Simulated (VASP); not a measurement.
## From an unnamed-code input to VASP: AgRhO2 (strained database structure)

Unnamed-code input

```yaml
crystal:
  lattice:
    - [1.5619845457, 0.9018121979, 6.3290403145]
    - [-1.5619845457, 0.9018121979, 6.3290403145]
    - [0.0, -1.8036243959, 6.3290403145]
  atoms:
    - { symbol: Ag, position: [0.0, 0.0, 0.0] }
    - { symbol: Rh, position: [0.5, 0.5, 0.5] }
    - { symbol: O, position: [0.8864866773, 0.8864866773, 0.8864866773] }
    - { symbol: O, position: [0.1135133227, 0.1135133227, 0.1135133227] }
kpoints:
  mp_grid: { grid: [10, 10, 10] }
  band_path:
    path:
      - [0.0, 0.0, 0.0]
      - [0.5, 0.5, 0.5]
      - [0.8197981162, 0.1802018838, 0.5]
      - [0.5, -0.1802018838, 0.1802018838]
      - [0.5, 0.0, 0.0]
      - [0.3401009419, -0.3401009419, 0.0]
      - [0.6598990581, 0.0, 0.3401009419]
      - [0.5, 0.0, 0.5]
      - [0.1, 0.4, 0.4]
      - [0.427083, -0.479167, -0.473958]
      - [0.09375, 0.411458, 0.411458]
    npoints: 1
hamiltonian:
  xc: pbe
scf:
  occupations: { method: fermi_dirac, width: 0.02 }
  n_extra_bands: 5
output:
  forces: true
  stress: true
  eigenvalues: true
```

Write VASP inputs for this cell and level of theory.



INCAR

```
SIGMA = 0.02
ISMEAR = -1
ISIF = 2
PREC = Accurate
LREAL = .FALSE.
LASPH = .TRUE.
GGA = PE
ENCUT = 520
NELM = 120
LCHARG = .TRUE.
LELF = .TRUE.
NSW = 0
IBRION = -1
LWAVE = .FALSE.
EDIFF = 1E-7
NBANDS = 27
```

KPOINTS

```
KPOINTS created by Atomic Simulation Environment
0
Gamma
10 10 10
0 0 0
```

KPOINTS_OPT

```
special points
11
Reciprocal
0.0000000000 0.0000000000 0.0000000000 1
0.5000000000 0.5000000000 0.5000000000 1
0.8197981162 0.1802018838 0.5000000000 1
0.5000000000 -0.1802018838 0.1802018838 1
0.5000000000 0.0000000000 0.0000000000 1
0.3401009419 -0.3401009419 0.0000000000 1
0.6598990581 0.0000000000 0.3401009419 1
0.5000000000 0.0000000000 0.5000000000 1
0.1000000000 0.4000000000 0.4000000000 1
0.4270830000 -0.4791670000 -0.4739580000 1
0.0937500000 0.4114580000 0.4114580000 1
```

POSCAR

```
Ag Rh O
 1.0000000000000000
     1.5619845457029473    0.9018121979149647    6.3290403145023753
    -1.5619845457029473    0.9018121979149647    6.3290403145023753
     0.0000000000000000   -1.8036243958799303    6.3290403144952512
 Ag  Rh  O
   1   1   2
Cartesian
  0.0000000000000000  0.0000000000000000 -0.0000000000000000
  0.0000000000000000 -0.0000000000250004  9.4935604717500013
  0.0000000000000001 -0.0000000000443251 16.8318297564226249
  0.0000000000000000 -0.0000000000056758  2.1552911870773759
```

VASP ran with the recommended PBE PAW datasets (38 valence electrons in the cell). Other inputs would serve too.

|  | unnamed code | VASP |
| --- | --- | --- |
| gap between bands v and c | 0.39 eV | 0.39 eV |
| least direct gap | 0.62 eV | 0.62 eV |
| pressure | -2.7 GPa | -2.7 GPa |
| largest force | 0.04 eV/Å | 0.02 eV/Å |

Datasets and cutoffs are each program's own. VASP's cell holds 38 valence electrons and the unnamed code's 48. The unnamed code's stress includes a Pulay correction; VASP's doesn't.

Timing: the PBE single point behind this (4 atoms in its input) took 8.5 min of wall time on one MPI rank of Intel Xeon Platinum 8488C. The command was `mpirun -np 1 vasp_std`. The host was shared, so the time is rough.
